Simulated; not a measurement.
This MnGe structure is the end of a relaxation. The cell was found from a structure generator's guess, not taken from experiment.

The calculation used DFT PBE, scalar-relativistic, plane waves, PAW. Cutoff 420 eV, Γ-centred mesh, Gaussian smearing, collinear spin.

```
Mn Ge
1.0
     0.00000    2.53038    2.53038
     2.53038    0.00000    2.53038
     2.53038    2.53038    0.00000
Mn Ge
1 1
Direct
  0.50000 0.50000 0.50000
  0.00000 0.00000 0.00000
```

Energies over the elements count from the elements' standard structures at the same level, with no fitted energy shifts.

Question: Find its symmetry and describe it.

Answer: Fm-3m (No. 225), the rock salt type. Conventional cell: a = 5.061 Å. Around Mn lie 6 Ge at 2.53 Å; Ge has 6 Mn at 2.53 Å.

Question: What is its formation energy per atom?

Answer: +0.18 eV/atom. The separate elements lie lower, so it is unstable against them.

Question: Is it a metal?

Answer: Yes, bands cross the Fermi level on the 18×18×18 mesh.

Question: Which magnetic moments does it keep?

Answer: 1.49 μB per atom net, the space between the atoms included; by site: Mn 3.0; Ge -0.1 μB.

Question: From what recipe could a structure generator have reached it?

Answer: One such recipe: species swapped into a database cell of WN (Fm-3m, No. 225). Other recipes can lead to the same cell.

The last run used collinear spin, an 18×18×18 mesh for its 2-atom cell and Gaussian smearing of 0.10 eV. Another magnetic order may lie lower. A structure relaxed within its symmetry needn't be a true minimum. Another cell of MnGe relaxed alike, in P2_13 (a Materials Project cell), lies 283 meV/atom lower, so this cell isn't the stable form at this level.

Wall time of the runs, where recorded: PBE single point (2 atoms), 2.4 s; PBE cell relaxation (3 runs, 2 to 8 atoms), 12 s to 8.7 min each. They ran on one thread of Intel Xeon at 2.7 GHz. Launch command: `dft run input.yaml --threads 1 --pin off --max-ram 2560MiB --backend cpu --events-out ev --progress --plain --runs-dir out`. The times give a sense of scale, and aren't a controlled comparison. The hosts were shared, so the times are rough. The program was a development build.
